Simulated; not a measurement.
# AlRh: course of a relaxation

All numbers below come from DFT PBEsol, scalar-relativistic, plane waves, PAW. (420 eV cutoff, 14×14×14 k-mesh, Gaussian smearing of 0.10 eV, no spin polarisation)

What was changed: biaxial strain in the a-b plane, c and atoms relaxed: +1.5 %.

Input:

```yaml
crystal:
  lattice:
    - [3.0162815122, 0.0, 0.0]
    - [0.0, 3.0162815122, 0.0]
    - [0.0, 0.0, 2.9449605701]
  atoms:
    - { symbol: Al, position: [0.0, 0.0, 0.0] }
    - { symbol: Rh, position: [0.5, 0.5, 0.5] }
basis:
  ecutwfc: 420
kpoints:
  mp_grid: { grid: [14, 14, 14] }
hamiltonian:
  xc: pbesol
scf:
  occupations: { method: gaussian, width: 0.1 }
output:
  forces: true
  stress: true
  eigenvalues: true
relax:
  adjacent_minimum: "off"
  f_tol: 0.008
  max_steps: 40
  cell: { stress_tol: 0.05, fix: [a, b, gamma] }
```

F is the free energy. Steps run on the plane waves of an earlier cell, but the last one, and at times one on the way, on a freshly chosen basis, so a repeated geometry can differ a little in energy. The held parts of the cell keep their stress, so P needn't end at zero.

Steps:

```
step F − F(1) (eV) largest force component (eV/Å) V (Å³/atom) P (GPa)
   1         0.0000                           0.000       13.397    -4.11
   2        -0.0001                           0.000       13.360    -3.55
   3        -0.0001                           0.000       13.370    -3.71
   4        -0.0001                           0.000       13.370    -3.71
```

Relaxed structure:

```xyz
2
Lattice="3.0163 0.0000 0.0000 0.0000 3.0163 0.0000 0.0000 0.0000 2.9391" Properties=species:S:1:pos:R:3 pbc="T T T"
Al    0.0000    0.0000    0.0000
Rh    1.5081    1.5081    1.4696
```

It takes space group P4/mmm (No. 123, tetragonal). Conventional cell: a = 3.016 Å, b = 3.016 Å, c = 2.939 Å, α = 90.00°, β = 90.00°, γ = 90.00°. Around Al (site symmetry 4/mmm) lie 8 Rh at 2.59 Å and 6 Al at 2.94 to 3.02 Å. Around Rh (site symmetry 4/mmm) lie 8 Al at 2.59 Å and 6 Rh at 2.94 to 3.02 Å.

The run converged. The run took of the order of 14 core-seconds.